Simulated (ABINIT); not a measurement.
Runs of ABINIT 10.8.3 (patched build) on Si. Symmetry: Fd-3m, No. 227, cubic system. The conventional cell has a = 5.444 Å, b = 5.444 Å, c = 5.444 Å, α = 90.00°, β = 90.00°, γ = 90.00°. Si (site symmetry -43m) is surrounded by 4 Si at 2.36 Å. 

```tsv
share of exact exchange	gap on the mesh (eV)
0.05	0.89
0.15	1.19
0.5	2.27
0.25	(b)
0.35	(a)
```

Alike in all rows: task single point; level HSE06; potentials or basis PseudoDojo NC SR PBE v0.4.1 standard; no spin polarisation; cell as given; k mesh 6 × 6 × 6; cutoff (eV) 381; smearing fermi-dirac 0.05 eV.

**Question.** Fill in the values left out.

**Answer.** (a) 1.80; (b) 1.49.

Caveats: exact exchange is summed on a coarse mesh, which widens gaps by tenths of an eV; Libxc's HSE differs a little from that of other programs.

A k mesh can miss the band edges.

Time and hardware: 5 timed runs behind this (HSE06 single point; inputs of 2 atoms) needed 48 s to 2 min of wall time each (median 78 s), on 4 MPI ranks of Arm Neoverse V1. The hosts were shared with other jobs, which can slow a run.
